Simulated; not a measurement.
## Charge transition levels of the Zn on the Si site in Si, term by term

Computed with DFT PBE, scalar-relativistic, plane waves, PAW. (420 eV cutoff, 2×2×2 k-mesh, Gaussian smearing of 0.01 eV, collinear spin in charge -1 alone)

Host crystal, relaxed:

```cif
data_structure
_symmetry_space_group_name_H-M 'P 1'
_symmetry_Int_Tables_number 1
_cell_length_a 3.8679
_cell_length_b 3.8679
_cell_length_c 3.8679
_cell_angle_alpha 60.000
_cell_angle_beta 60.000
_cell_angle_gamma 60.000
_cell_volume 40.92
loop_
_atom_site_label
_atom_site_type_symbol
_atom_site_fract_x
_atom_site_fract_y
_atom_site_fract_z
_atom_site_occupancy
Si1 Si 0.75000 0.75000 0.75000 1
Si2 Si 0.50000 0.50000 0.50000 1
```

The Zn on the Si site was set at (0.750, 0.750, 0.750) of the host cell, in a supercell of 54 sites (1105 Å³), relaxed at fixed cell in each charge q, from a start with the atoms near it displaced at random. The host's Kohn–Sham gap is 0.61 eV and its static dielectric constant 13.0 (mean). For each charge: the supercell's free energy over the neutral one with q electrons exchanged at the valence band top, F(q) − F(0) + qE_v; the image-charge term; and the term that aligns the potential far from the defect with the host's.

```csv
q,F(q) − F(0) + qE_v (eV),image charge (eV),alignment (eV)
0,0.000,0.000,0.000
-1,0.116,0.155,0.013
-2,0.476,0.620,-0.055
```

Add the terms and find the levels between neighbouring charges, ε(q/q′) = [A(q′) − A(q)]/(q − q′), with and without the two corrections.

A(q): 0.000 eV for 0, 0.283 eV for -1, 1.040 eV for -2.
```
  level corrected (eV over E_v) uncorrected (eV)
 (0/-1)                     0.28              0.12
(-1/-2)                     0.76              0.36
```

As a check, a point charge in a simple cubic cell of this volume has q²αe²/(2εL) = 0.152 q² eV (e² = 14.40 eV Å, α = 2.837, L = 10.34 Å); the shape of the real cell can change it somewhat. The term grows as q², so it pushes donor levels down and acceptor levels up. The program doubts the alignment for q = -1, -2, so levels beside it are uncertain by about that term.

Which of these charges is lowest with the Fermi level at the valence band top, at mid-gap and at the conduction band bottom?

The line A(q) + qE_F that lies lowest gives the charge: 0 at E_F = 0.00 eV, -1 at E_F = 0.30 eV, -1 at E_F = 0.61 eV. (-1/-2) falls outside this Kohn–Sham gap, so the change of charge isn't reached within it; the real gap is usually wider and may hold a localised level, while a level that comes from a carrier in the host's bands only marks the band edge and moves with it. In charge 0, -1 the cell has partly filled levels, from a carrier spread over the host's bands, a defect level that the small cell broadens into a band, or a degenerate defect level, so the levels beside it are doubtful. Charges beyond those computed could lie lower near the band edges.

The neutral defect forms at 1.59 eV with atoms taken from and returned to the elements. What are the formation energies at those three Fermi levels, and what share of sites would hold the defect at 1200 K with E_F at mid-gap, if the host still stood at that temperature?

E_f = E_f(0) + A(q) + qE_F = 1.59, 1.57, 1.27 eV. In the dilute limit the share is exp(−E_f/k_BT) = exp(−1.572/0.1034) = 2.5×10⁻⁷, leaving out degeneracy and vibrational entropy. Both elements stand at their elemental potentials, a limit that the host or competing compounds often put out of reach. The small cell and the narrow Kohn–Sham gap leave errors of tenths of an eV or more, which change the share by orders of magnitude.

Cost: 4 runs of about 25 core-minutes in all, on AMD EPYC 9R45 (Zen 5) (shared hosts).